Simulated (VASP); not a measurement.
# RbH: single point with PBE

Crystal: RbH.

```
Rb H
1.0
     3.02219    3.02219    0.00000
    -3.02219    3.02219    0.00000
     0.38466    0.38466    6.04438
Rb H
2 2
Direct
  0.00000 0.00000 0.00000
  0.50000 0.50000 0.50000
  0.50000 0.50000 0.00000
  0.00000 0.00000 0.50000
```

The cell isn't the ideal one: shear of c along a, cell held, atoms relaxed: +9.0 %.

- Program: VASP 6.6.1
- Task: single point
- Functional: PBE
- Potentials or basis: VASP PAW PBE potentials, release 64 (Rb_sv, H)
- Cutoff: 520 eV
- k mesh: 6 × 6 × 4
- Occupations: gaussian, width 0.02 eV
- Spin: no spin polarisation

| Item | Value |
| --- | --- |
| Pressure | 0.0 GPa |
| Band gap on the k mesh | 2.70 eV |

Stress tensor (GPa, compression positive):
```
-0.03 -0.12 -0.50
-0.12 -0.03 -0.50
-0.50 -0.50  0.04
```

Levels at points of the mesh, in eV from the valence-band top:
```
           k point  band 6  band 7  band 8  band 9  band 10  band 11  band 12  band 13  band 14  band 15
(0.00, 0.00, 0.00)  -10.17  -10.16  -10.16   -1.92    -0.79     4.49     5.32     6.15     6.68     6.69
(0.50, 0.00, 0.00)  -10.35  -10.22  -10.22   -0.46    -0.46     3.90     3.90     5.03     5.03     6.76
(0.00, 0.50, 0.00)  -10.36  -10.21  -10.21   -0.46    -0.46     3.94     3.94     5.01     5.01     6.75
(0.50, 0.50, 0.00)  -10.34  -10.29  -10.29   -0.80    -0.80     4.47     4.47     5.34     5.34     8.47
(0.00, 0.00, 0.50)  -10.24  -10.23  -10.23   -1.09    -1.09     4.91     4.91     5.31     5.31     7.33
(0.50, 0.00, 0.50)  -10.23  -10.20  -10.19   -0.19     0.00     2.70     2.92     5.75     6.15     6.16
(0.00, 0.50, 0.50)  -10.22  -10.20  -10.20   -0.10    -0.10     2.82     2.82     5.84     5.84     6.54
(0.50, 0.50, 0.50)  -10.46  -10.34  -10.34   -0.49    -0.49     4.84     4.84     4.88     4.88     6.07
```

Run time: 90 s on 1 thread of Intel(R) Xeon(R) Platinum 8488C (Sapphire Rapids), on a shared host, peak memory 0.26 GiB.

A k mesh can miss the band edges.
